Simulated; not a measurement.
A plane-wave DFT run (scalar-relativistic PAW potentials unless the input names others): input and command.

```yaml
crystal:
  lattice:
    - [3.7945547274, 0.0, 0.0]
    - [-1.8972773637, 3.28618079, 0.0]
    - [0.0, 0.0, 6.781744]
  atoms:
    - { symbol: CAx, position: [0.0, 0.0, 0.0] }
    - { symbol: Mn, position: [0.33333333, 0.66666667, 0.61665], spin: 2.05 }
    - { symbol: Mn, position: [0.66666667, 0.33333333, 0.38335], spin: 2.05 }
    - { symbol: P, position: [0.66666667, 0.33333333, 0.718005] }
    - { symbol: P, position: [0.33333333, 0.66666667, 0.281995] }
basis:
  ecutwfc: 420
kpoints:
  mp_grid: { grid: [12, 12, 6] }
hamiltonian:
  xc: pbe
scf:
  occupations: { method: gaussian, width: 0.1 }
  max_iter: 100
output:
  forces: true
  eigenvalues: true
  stress: true
magnetization:
  spin_polarized: true
relax:
  adjacent_minimum: "off"
  f_tol: 0.01
  max_steps: 80
  cell: { stress_tol: 0.05 }
```

```bash
dft run input.yaml --threads 1 --pin off --max-ram 2560MiB --backend cpu --events-out ev --progress --plain --runs-dir out
```

What will the program do with this input?

The program refuses it, because of an unknown element (crystal.atoms[0].symbol: "Ca" → "CAx"). With the sound run's settings it is accepted.

Abridged log:
```
Error: YAML parse error: error: line 7 column 17: `CAx` is not an element symbol (H … Og, case-exact)
 --> <input>:7:17
  |
5 |     - [0.0, 0.0, 6.781744]
6 |   atoms:
7 |     - { symbol: CAx, position: [0.0, 0.0, 0.0] }
  |                 ^ `CAx` is not an element symbol (H … Og, case-exact)
8 |     - { symbol: Mn, position: [0.33333333, 0.66666667, 0.61665], spin: 2.05 }
9 |     - { symbol: Mn, position: [0.66666667, 0.33333333, 0.38335], spin: 2.05 }
  |
```